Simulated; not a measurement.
# N vacancy in GaN

What does a N vacancy cost in GaN, and how do its neighbours move? It is set in a cell of 48 host atoms, in the charges +1, 0.

The COD entry's cell or inner coordinates are ideal or old and differ from later refinements, so a difference from it is no clean test against experiment.

Program: an electronic-structure code. Level of theory: DFT PBE, scalar-relativistic, plane waves, PAW. These are calculated values, not measurements.

2 further runs of the same task are left out: 2 set aside as unsound or not needed.

**1. The structure to begin with**

Symmetry: P6_3mc, No. 186, hexagonal system. Conventional cell: a = 3.218 Å, b = 3.218 Å, c = 5.243 Å, α = 90.00°, β = 90.00°, γ = 120.00°. Ga (site symmetry 3m) has 4 N at 1.97 to 1.98 Å in its first shell of neighbours. Around N (site symmetry 3m) lie 4 Ga at 1.97 to 1.98 Å.

Structure file:

```
CELL_PARAMETERS angstrom
3.21843 0.00000 0.00000
-1.60921 2.78724 0.00000
0.00000 0.00000 5.24303
ATOMIC_POSITIONS crystal
Ga 0.33333 0.66667 0.99913
Ga 0.66667 0.33333 0.49913
N 0.33333 0.66667 0.37587
N 0.66667 0.33333 0.87587
```

This cell was relaxed beforehand with the same method: volume 11.76 Å³/atom, gap on the mesh 1.71 eV.

The host's static dielectric tensor, from an earlier linear-response run, has a mean of 10.89.

The perfect supercell (rows 0 -2 -1; -2 0 -1; 2 2 -1 in vectors of this cell) comes from an earlier run at this level (48 atoms, E(σ→0) -100030.0602 eV, gap 3.09 eV on its own mesh).

**2. The defect cell**

The atom at (0.541, 0.708, 0.375) of the supercell is taken out. A small random displacement (spread 0.05 Å) lets the symmetry of the site break. Its neighbours are 3 Ga at 1.97 Å, 1 Ga at 1.98 Å.

**3. Charge state 0**

Input file input.yaml:

```yaml
crystal:
  lattice:
    - [3.2184289238, -5.5744824166, -5.2430304959]
    - [-6.4368578476, 0.0, -5.2430304959]
    - [3.2184289238, 5.5744824166, -5.2430304959]
  atoms:
    - { symbol: Ga, position: [0.3336227707, 0.5002894373, 0.166956104] }
    - { symbol: Ga, position: [0.0002894373, 0.166956104, 0.8336227707] }
    - { symbol: Ga, position: [0.666956104, 0.3336227707, 0.0002894373] }
    - { symbol: Ga, position: [0.166956104, 0.8336227707, 0.0002894373] }
    - { symbol: Ga, position: [0.166956104, 0.3336227707, 0.5002894373] }
    - { symbol: Ga, position: [0.8336227707, 0.0002894373, 0.166956104] }
    - { symbol: Ga, position: [0.5002894373, 0.666956104, 0.8336227707] }
    - { symbol: Ga, position: [0.8336227707, 0.5002894373, 0.666956104] }
    - { symbol: Ga, position: [0.5002894373, 0.166956104, 0.3336227707] }
    - { symbol: Ga, position: [0.3336227707, 0.0002894373, 0.666956104] }
    - { symbol: Ga, position: [0.0002894373, 0.666956104, 0.3336227707] }
    - { symbol: Ga, position: [0.6713433247, 0.8361632295, 0.4933209087], spin: 0.25 }
    - { symbol: Ga, position: [0.6651264874, 0.4928670918, 0.3353365012], spin: 0.25 }
    - { symbol: Ga, position: [0.3336227707, 0.166956104, 0.0002894373] }
    - { symbol: Ga, position: [0.0002894373, 0.3336227707, 0.166956104] }
    - { symbol: Ga, position: [0.5057693582, 0.8373509298, 0.1655974568], spin: 0.25 }
    - { symbol: Ga, position: [0.5002894373, 0.3336227707, 0.666956104] }
    - { symbol: Ga, position: [0.166956104, 0.0002894373, 0.3336227707] }
    - { symbol: Ga, position: [0.8336227707, 0.666956104, 0.0002894373] }
    - { symbol: Ga, position: [0.166956104, 0.5002894373, 0.8336227707] }
    - { symbol: Ga, position: [0.8336227707, 0.166956104, 0.5002894373] }
    - { symbol: Ga, position: [0.666956104, 0.0002894373, 0.8336227707] }
    - { symbol: Ga, position: [0.3384287781, 0.6650236856, 0.4934365778], spin: 0.25 }
    - { symbol: Ga, position: [0.0002894373, 0.8336227707, 0.666956104] }
    - { symbol: "N", position: [0.208043896, 0.3747105627, 0.0413772293] }
    - { symbol: "N", position: [0.8747105627, 0.5413772293, 0.208043896] }
    - { symbol: "N", position: [0.3747105627, 0.0413772293, 0.208043896] }
    - { symbol: "N", position: [0.3747105627, 0.5413772293, 0.708043896] }
    - { symbol: "N", position: [0.0413772293, 0.208043896, 0.3747105627] }
    - { symbol: "N", position: [0.708043896, 0.8747105627, 0.0413772293] }
    - { symbol: "N", position: [0.0413772293, 0.708043896, 0.8747105627] }
    - { symbol: "N", position: [0.708043896, 0.3747105627, 0.5413772293] }
    - { symbol: "N", position: [0.5413772293, 0.208043896, 0.8747105627] }
    - { symbol: "N", position: [0.208043896, 0.8747105627, 0.5413772293] }
    - { symbol: "N", position: [0.8747105627, 0.0413772293, 0.708043896] }
    - { symbol: "N", position: [0.5413772293, 0.3747105627, 0.208043896] }
    - { symbol: "N", position: [0.208043896, 0.0413772293, 0.8747105627] }
    - { symbol: "N", position: [0.8747105627, 0.208043896, 0.0413772293] }
    - { symbol: "N", position: [0.3747105627, 0.708043896, 0.0413772293] }
    - { symbol: "N", position: [0.3747105627, 0.208043896, 0.5413772293] }
    - { symbol: "N", position: [0.0413772293, 0.8747105627, 0.208043896] }
    - { symbol: "N", position: [0.708043896, 0.5413772293, 0.8747105627] }
    - { symbol: "N", position: [0.0413772293, 0.3747105627, 0.708043896] }
    - { symbol: "N", position: [0.708043896, 0.0413772293, 0.3747105627] }
    - { symbol: "N", position: [0.5413772293, 0.8747105627, 0.708043896] }
    - { symbol: "N", position: [0.208043896, 0.5413772293, 0.3747105627] }
    - { symbol: "N", position: [0.8747105627, 0.708043896, 0.5413772293] }
  host:
    lattice:
      - [3.2184289238, 0.0, 0.0]
      - [-1.6092144619, 2.7872412083, 0.0]
      - [0.0, 0.0, 5.2430304959]
    atoms:
      - { symbol: Ga, position: [0.3333333333, 0.6666666667, -0.000868312] }
      - { symbol: Ga, position: [0.6666666667, 0.3333333333, 0.499131688] }
      - { symbol: "N", position: [0.3333333333, 0.6666666667, 0.375868312] }
      - { symbol: "N", position: [0.6666666667, 0.3333333333, 0.875868312] }
basis:
  ecutwfc: 420
  xc_grid: 2
kpoints:
  mp_grid: { grid: [2, 2, 2], shift: [0.5, 0.5, 0.5] }
hamiltonian:
  xc: pbe
scf:
  occupations: { method: gaussian, width: 0.01 }
output:
  forces: true
  stress: false
  eigenvalues: true
  populations: true
  charged_corrections:
    defect_position: [0.54137723, 0.7080439, 0.37471056]
    epsilon: [[10.494, 0.0, 0.0], [0.0, 10.494, 0.0], [0.0, 0.0, 11.691]]
  write_density: true
  write_potential: true
  elf: true
  volumetric_format: npy
magnetization:
  spin_polarized: true
relax:
  adjacent_minimum: "off"
  f_tol: 0.025
  max_steps: 60
```

Run with:

```console
> dft run input.yaml --threads 8 --pin off --max-ram 22528MiB --backend cpu --events-out ev --progress --plain --runs-dir out
```

Standard output, cut to the lines that bear on the results:

```text
Warning: RAYON_NUM_THREADS=8 ignored (pool sized by the plan → 8); use --threads N
[...]
Pseudopotentials: kind: paw
Pseudopotential: Ga, paw, valence charge 13, recommended cutoff 420 eV (normal), Ga.paw
Pseudopotential: N, paw, valence charge 5, recommended cutoff 420 eV (normal), N.paw
Functional definition: PBE
[...]
Crystal: 47 atoms, lattice volume = 564.394 Å³
Basis set: ecut = 420 eV, 11057 PW (Γ), exchange–correlation on 120×120×120 points (8 copies of the dense FFT grid, shifted against one another)
Bands: 261, of which v1, the nominal top of the filled ones, is band 214 counted from 1 (213 counted from 0)
Symmetry: 1 space group operations
Space group: P1 (ITA 1), of the structure as read, at distance tolerance 8.3e-5 Å
Magnetic group: BNS 1.1 (UNI 1), of the structure as read, at distance tolerance 8.3e-5 Å
k-points: 4 of 8 (time reversal used)
[...]
WARN: the starting moments were not kept: the SCF closed with an absolute magnetisation of 1.0e-4 μB, where they sum to 1 μB in size (4 sites). That is at most 0.1 of that sum. Measured as dr2_m measures the in/out step, that magnetisation stands 2.8e-10 eV from none, at or under the [...]
relax step   1: F+E_penalty+E_count = -99642.24315461 eV  Δ(F+E_penalty+E_count) = +0.000e0 eV  max|allowed force component| = 7.407e-1 eV/Å  Δτ_max = 0.0000 Å  (11 SCF iters, dr2 threshold 1.56e-5 eV, accepted)
[...]
relax step   2: F+E_penalty+E_count = -99642.34279794 eV  Δ(F+E_penalty+E_count) = -9.964e-2 eV  max|allowed force component| = 3.453e-1 eV/Å  Δτ_max = 0.0679 Å  (5 SCF iters, dr2 threshold 3.43e-5 eV, accepted)
[...]
spin=Collinear: Resta preconditioning applied to the charge; magnetization (m = ρ↑ − ρ↓) channel mixes plain (no charge-response kernel on spin).
[...]
SCF iter   3: F=—  HF=-99642.373515 eV  |F-HF|=—  |Δ(HF+E_count)|=   1.09e-3  Δρ=1.83e-4 (↑1.80e-4 ↓1.83e-4)  dr2=6.78e-4  dr2_m=9.68e-6  M=0.000 μB ∫|m|=0.002 μB  β_m=0.61  ethr=3.00e-6  ⟨swp⟩=2.0  Hψ=3356  notcnv=0  defer=326
```

**4. More of the same log: N vacancy (site b), charge +0, atoms relaxed at the host's cell**

Output, continued, cut to the lines that bear on the results:

```text
SCF iter   4: F=—  HF=-99642.373405 eV  |F-HF|=—  |Δ(HF+E_count)|=   1.10e-4  Δρ=6.70e-5 (↑6.69e-5 ↓6.70e-5)  dr2=1.08e-4  dr2_m=1.80e-7  M=0.000 μB ∫|m|=0.001 μB  β_m=0.76  ethr=1.59e-7  ⟨swp⟩=2.0  Hψ=3382  notcnv=0  defer=326
[...]
relax step   3: F+E_penalty+E_count = -99642.37340392 eV  Δ(F+E_penalty+E_count) = -3.061e-2 eV  max|allowed force component| = 1.084e-1 eV/Å  Δτ_max = 0.0370 Å  (6 SCF iters, dr2 threshold 7.45e-6 eV, accepted)
[...]
  atom   2  Ga     0.00016875     0.00148228    -0.00029042
  atom   3  Ga     0.00226660     0.00128347    -0.00291132
  atom   4  Ga     0.00015395    -0.00126251     0.00075012
  atom   5  Ga     0.00161963     0.00155035     0.00232373
  atom   6  Ga     0.00025670     0.00128412    -0.00137639
  atom   7  Ga    -0.00171405     0.00196841    -0.00150016
  atom   8  Ga     0.00065758     0.00087991     0.00117734
[...]
--- Band table (eV; the first three rows and the last of 8) ---
[...]
```

**5. The log goes on: N vacancy (site b), charge +0, atoms relaxed at the host's cell**

Output, continued, cut to the lines that bear on the results:

```text
[...]
--- Relaxed structure (6 steps of the walk, 5 accepted, 0 SCFs on fresh bases) ---
  F+E_penalty+E_count = -99642.37713169 eV   max|allowed force component| = 8.092e-3 eV/Å
  atoms:
    - { symbol: Ga, position: [0.33194046915113296, 0.49998965016874636, 0.1659906869916692] }
    - { symbol: Ga, position: [0.0015567188648766273, 0.16726786861972584, 0.833109316900125] }
[...]
     5     Ga     12.2328    -0.0000
     6     Ga     12.2384     0.0000
     7     Ga     12.2389     0.0000
     8     Ga     12.2331     0.0000
     9     Ga     12.2420     0.0000
    10     Ga     12.2415     0.0000
    11     Ga     12.4459     0.0000
    12     Ga     12.4296    -0.0000
    13     Ga     12.2355    -0.0000
    14     Ga     12.2348     0.0000
    15     Ga     12.4172    -0.0000
    16     Ga     12.2382     0.0000
    17     Ga     12.2393     0.0000
    18     Ga     12.2390     0.0000
```

**6. The output, continued: N vacancy (site b), charge +0, atoms relaxed at the host's cell**

Output, continued:

```text
    19     Ga     12.2426    -0.0000
    20     Ga     12.2428    -0.0000
    21     Ga     12.2397     0.0000
    22     Ga     12.4460     0.0000
    23     Ga     12.2393     0.0000
    24      N      5.7266    -0.0000
    25      N      5.7158    -0.0000
    26      N      5.7184    -0.0000
    27      N      5.7183    -0.0000
    28      N      5.7293     0.0000
    29      N      5.7201     0.0000
    30      N      5.7256     0.0000
[...]
    34      N      5.7262     0.0000
    35      N      5.7212    -0.0000
    36      N      5.7277     0.0000
    37      N      5.7296     0.0000
    38      N      5.7144    -0.0000
    39      N      5.7290     0.0000
    40      N      5.7303     0.0000
    41      N      5.7307     0.0000
    42      N      5.7289     0.0000
    43      N      5.7217     0.0000
    44      N      5.7143     0.0000
    45      N      5.7212     0.0000
    46      N      5.7165    -0.0000
  spilling = 0.002021 (of n_electrons = 427.000000)
```

Run time: 5.8 min. Hardware: 8 threads of Intel Xeon at 2.50GHz (Skylake/Cascade Lake), shared host; peak memory 5.2 GiB.

Step by step:

```tsv
step	energy from step 1 (eV/cell)	largest force component (eV/Å)
1	0.0000	0.7407
2	-0.0996	0.3453
3	-0.1302	0.1084
4	-0.1335	0.0300
5x	-0.1320	0.0525
6	-0.1340	0.0081
```

Step 1 is the start. 1 step was tried and not accepted (5; marked x where the table lists them).

The atom that moved most is Ga13, by 0.12 Å.

The maps below use the cell's axes, with the origin moved to put the defect at the centre.

Density in a lattice plane of the grid's cell (edges 8.30 and 8.30 Å, at 0.494 of the third edge), which holds N.

Values in e/Å³, 12 rows by 12 columns:
```
1.47 0.46 0.07 0.06 0.21 3.78 2.44 0.20 0.08 0.06 0.09 0.47
0.28 0.12 0.05 0.07 0.13 0.24 0.29 0.12 0.05 0.07 0.11 0.22
0.19 0.10 0.11 0.16 0.15 0.09 0.09 0.09 0.11 0.46 0.94 0.38
0.11 0.09 0.25 1.26 0.81 0.13 0.08 0.16 0.26 1.53 3.56 0.91
0.14 0.08 0.21 2.62 2.25 0.22 0.12 0.19 0.23 0.51 1.56 0.64
0.89 0.15 0.12 0.22 0.26 0.16 0.13 0.14 0.10 0.10 0.32 2.37
2.01 0.18 0.07 0.06 0.08 0.13 0.16 0.12 0.06 0.06 0.24 4.54
0.29 0.12 0.05 0.07 0.13 0.21 0.23 0.11 0.06 0.08 0.14 0.25
0.09 0.09 0.12 0.46 1.09 0.43 0.19 0.10 0.12 0.20 0.16 0.08
0.11 0.18 0.26 1.35 3.54 1.08 0.12 0.08 0.29 2.32 1.01 0.15
0.99 0.40 0.21 0.41 1.34 0.66 0.15 0.08 0.24 3.91 2.22 0.65
3.55 1.00 0.12 0.08 0.28 2.28 1.08 0.17 0.14 0.21 0.29 1.48
```
Columns run along the first of these edges and rows up along the second, over one cell in 12 and 12 even steps from the bottom left corner. Atoms in the plane (fractional): N at (0.99, 0.99), N at (0.33, 0.16), N at (0.83, 0.66).

ELF in the same plane.

Ten even steps from ' ' (0.03) to '@' (0.83):
```
**%%%%++..    ....::      ::........    ..++@@%%
@@%%**::      ....::..  ..::..            ::**%%
====::        ..::....::::::..            ..::--
....          ..........::::..      ::====--::..
....................    ......  ..==##%%@@%%==::
......::::::::::::....    ......::##@@##**@@%%==
..    ..::::..  ..::::....::::::::##@@++..##@@++
..    ....::    ..::----------::::==%%@@%%@@%%==
....    ..::::..::::==++++++==--::::==##%%**--::
::..........::::::--++******++==::....::::::....
  ::............::--++******++--..    ..::..    
..::..          ..::--==++++==::      ....::..  
::::..          ..::::::::--::..      ..::..::::
::::..    ..::==++==::::::::..      ............
  ....  ..==##%%@@%%**--::..................    
  ......::**@@##==%%%%++..  ....::::::::::..    
--::....::**@@**..##@@**..    ..::::    ..::::::
%%##--::..--##@@@@@@%%++..    ......      ::++%%
%%@@%%--....--**##++--::..........::::..::==@@@@
  ##@@**..    ..::::..  ::::....::......::##@@++
```
Columns run along the first of these edges and rows up along the second, over one cell in 24 and 20 even steps from the bottom left corner. Atoms in the plane (fractional): N at (0.99, 0.99), N at (0.33, 0.16), N at (0.83, 0.66).

Both are smooth fields of the valence electrons: close to the nuclei they are not physical.

Maxima of ELF outside the ion cores: 0.86 on the N–Ga line, 0.7 Å from N; 0.85 in the shell around N, 0.6 Å from N; 0.65 between the atoms, 1.6 Å from Ga.

**7. Charge 0, second spin start**

From the relaxed positions the run starts again with a total moment of 3 μB; the lower of the two states is kept.

Input file input.yaml:

```yaml
crystal:
  lattice:
    - [3.2184289238, -5.5744824166, -5.2430304959]
    - [-6.4368578476, 0.0, -5.2430304959]
    - [3.2184289238, 5.5744824166, -5.2430304959]
  atoms:
    - { symbol: Ga, position: [0.3319404692, 0.4999896502, 0.165990687] }
    - { symbol: Ga, position: [0.0015567189, 0.1672678686, 0.8331093169] }
    - { symbol: Ga, position: [0.6675737176, 0.3336544938, -0.0006082578] }
    - { symbol: Ga, position: [0.1687779876, 0.8336329455, 0.0014248217] }
    - { symbol: Ga, position: [0.1669423081, 0.3323802137, 0.4999979681] }
    - { symbol: Ga, position: [0.8351554954, 0.0019588872, 0.1656078425] }
    - { symbol: Ga, position: [0.5020646162, 0.6674164718, 0.8344287893] }
    - { symbol: Ga, position: [0.8337471253, 0.5019332566, 0.6670683946] }
    - { symbol: Ga, position: [0.4997771663, 0.1680896106, 0.3338570433] }
    - { symbol: Ga, position: [0.3348665465, -0.0017306371, 0.6654948778] }
    - { symbol: Ga, position: [-0.0026378588, 0.6671102305, 0.3332463078] }
    - { symbol: Ga, position: [0.6668694171, 0.837330357, 0.4908479911], spin: 0.75 }
    - { symbol: Ga, position: [0.6548528067, 0.5031494954, 0.3376629754], spin: 0.75 }
    - { symbol: Ga, position: [0.3339490632, 0.166070509, -0.0001083321] }
    - { symbol: Ga, position: [-0.0023082526, 0.3342938802, 0.1685362793] }
    - { symbol: Ga, position: [0.5065770409, 0.8341489486, 0.1733648676], spin: 0.75 }
    - { symbol: Ga, position: [0.4999102283, 0.3330415806, 0.6681002572] }
    - { symbol: Ga, position: [0.1676351835, -0.001805327, 0.3338974037] }
    - { symbol: Ga, position: [0.8337608157, 0.6667694847, 0.001077314] }
    - { symbol: Ga, position: [0.1662036052, 0.4999636399, 0.8336836789] }
    - { symbol: Ga, position: [0.8350769475, 0.1699091932, 0.499955968] }
    - { symbol: Ga, position: [0.6684090873, -0.0002472177, 0.8308540631] }
    - { symbol: Ga, position: [0.3398789219, 0.6574588528, 0.4961136625], spin: 0.75 }
    - { symbol: Ga, position: [0.0025370087, 0.8325713366, 0.6661620015] }
    - { symbol: "N", position: [0.2061101725, 0.3739497407, 0.0415996723] }
    - { symbol: "N", position: [0.8670609065, 0.5423237446, 0.2113474703] }
    - { symbol: "N", position: [0.3756210879, 0.0405800435, 0.2091326403] }
    - { symbol: "N", position: [0.3754993007, 0.5407666101, 0.7108717571] }
    - { symbol: "N", position: [0.0424463949, 0.2069480462, 0.3742839302] }
    - { symbol: "N", position: [0.7102281249, 0.8755720062, 0.040092241] }
    - { symbol: "N", position: [0.0423066935, 0.7079903337, 0.8755689122] }
    - { symbol: "N", position: [0.7069676692, 0.376901713, 0.5431427817] }
    - { symbol: "N", position: [0.542006436, 0.2065429529, 0.8747648394] }
    - { symbol: "N", position: [0.2132082028, 0.869118264, 0.5390081786] }
    - { symbol: "N", position: [0.8770226013, 0.0415803771, 0.706473708] }
    - { symbol: "N", position: [0.5390790674, 0.3746502717, 0.2058045305] }
    - { symbol: "N", position: [0.2092366912, 0.0404031904, 0.873668832] }
    - { symbol: "N", position: [0.8755531131, 0.2089937593, 0.0399889792] }
    - { symbol: "N", position: [0.3783600825, 0.7093342961, 0.0453154748] }
    - { symbol: "N", position: [0.3747289435, 0.2076514721, 0.5417795615] }
    - { symbol: "N", position: [0.041371308, 0.8743911673, 0.2078789411] }
    - { symbol: "N", position: [0.7090633829, 0.5415745059, 0.8749825358] }
    - { symbol: "N", position: [0.0415222114, 0.3751688771, 0.7072066243] }
    - { symbol: "N", position: [0.7102092547, 0.0481483739, 0.3720500227] }
    - { symbol: "N", position: [0.5430468941, 0.8730942664, 0.7039375137] }
    - { symbol: "N", position: [0.2043757619, 0.5394221131, 0.372557142] }
    - { symbol: "N", position: [0.8733258366, 0.7094061079, 0.5406009224] }
  host:
    lattice:
      - [3.2184289238, 0.0, 0.0]
      - [-1.6092144619, 2.7872412083, 0.0]
      - [0.0, 0.0, 5.2430304959]
    atoms:
      - { symbol: Ga, position: [0.3333333333, 0.6666666667, -0.000868312] }
      - { symbol: Ga, position: [0.6666666667, 0.3333333333, 0.499131688] }
      - { symbol: "N", position: [0.3333333333, 0.6666666667, 0.375868312] }
      - { symbol: "N", position: [0.6666666667, 0.3333333333, 0.875868312] }
basis:
  ecutwfc: 420
  xc_grid: 2
kpoints:
  mp_grid: { grid: [2, 2, 2], shift: [0.5, 0.5, 0.5] }
hamiltonian:
  xc: pbe
scf:
  occupations: { method: gaussian, width: 0.01 }
output:
  forces: true
  stress: false
  eigenvalues: true
  populations: true
  charged_corrections:
    defect_position: [0.54137723, 0.7080439, 0.37471056]
    epsilon: [[10.494, 0.0, 0.0], [0.0, 10.494, 0.0], [0.0, 0.0, 11.691]]
  write_density: true
  write_potential: true
  elf: true
  volumetric_format: npy
magnetization:
  spin_polarized: true
relax:
  adjacent_minimum: "off"
  f_tol: 0.025
  max_steps: 60
```

Run with:

```console
> dft run input.yaml --threads 8 --pin off --max-ram 22528MiB --backend cpu --events-out ev --progress --plain --runs-dir out
```

Standard output, cut to the lines that bear on the results:

```text
Warning: RAYON_NUM_THREADS=8 ignored (pool sized by the plan → 8); use --threads N
[...]
[... 4 set-up lines as earlier in the session ...]
[...]
Crystal: 47 atoms, lattice volume = 564.394 Å³
[...]
relax step   2: F+E_penalty+E_count = -99642.41016755 eV  Δ(F+E_penalty+E_count) = -1.408e-2 eV  max|allowed force component| = 1.109e-1 eV/Å  Δτ_max = 0.0209 Å  (6 SCF iters, dr2 threshold 3.06e-6 eV, accepted)
[...]
relax step   3: F+E_penalty+E_count = -99642.41392120 eV  Δ(F+E_penalty+E_count) = -3.754e-3 eV  max|allowed force component| = 2.909e-2 eV/Å  Δτ_max = 0.0174 Å  (7 SCF iters, dr2 threshold 7.68e-7 eV, accepted)
```

**8. The output, continued: N vacancy (site b), charge +0, atoms relaxed at the host's cell, started again with a moment of 3 muB**

Output, continued, cut to the lines that bear on the results:

```text
SCF iter   1: F=—  HF=-99642.413891 eV  |F-HF|=—  |Δ(HF+E_count)|=         —  Δρ=4.62e-4 (↑2.59e-4 ↓4.62e-4)  dr2=2.70e-4  dr2_m=5.74e-4  M=1.000 μB ∫|m|=1.074 μB  β_m=0.30  ethr=7.39e-7  ⟨swp⟩=2.0  Hψ=4233  notcnv=0  defer=343
[...]
spin=Collinear: Resta preconditioning applied to the charge; magnetization (m = ρ↑ − ρ↓) channel mixes plain (no charge-response kernel on spin).
[...]
  atom   2  Ga    -0.00132794    -0.00119772     0.00011792
  atom   3  Ga     0.00116420     0.00092133    -0.00153464
  atom   4  Ga    -0.00112007     0.00050548    -0.00069585
  atom   5  Ga     0.00149478     0.00108740     0.00058908
  atom   6  Ga    -0.00087599    -0.00108850    -0.00427694
  atom   7  Ga     0.00361853     0.00139625    -0.00224281
  atom   8  Ga     0.00477898     0.00116668    -0.00148361
[...]
--- Band table (eV; the first three rows and the last of 8) ---
[...]
```

**9. The log goes on: N vacancy (site b), charge +0, atoms relaxed at the host's cell, started again with a moment of 3 muB**

The log, continued, cut to the lines that bear on the results:

```text
[...]
--- Relaxed structure (4 steps of the walk, 4 accepted, 0 SCFs on fresh bases) ---
  F+E_penalty+E_count = -99642.41422816 eV   max|allowed force component| = 1.583e-2 eV/Å
  atoms:
    - { symbol: Ga, position: [0.3321857102488952, 0.5003735797252927, 0.16584373828642562] }
    - { symbol: Ga, position: [0.0017389819655703187, 0.1673147033335045, 0.8327506696930557] }
[...]
    - { symbol: N, position: [0.8758702266152821, 0.2093457524047891, 0.03963541837777684] }
    - { symbol: N, position: [0.37923704456726703, 0.7103510190449218, 0.04646706543901319] }
    - { symbol: N, position: [0.3748670575345717, 0.20755003648266585, 0.5417911612469881] }
    - { symbol: N, position: [0.041236116266958334, 0.8742780984405053, 0.20762455826184695] }
    - { symbol: N, position: [0.7092059281663731, 0.5416713392159929, 0.8751513472461857] }
```

(Part 1 of 2 ends here.)
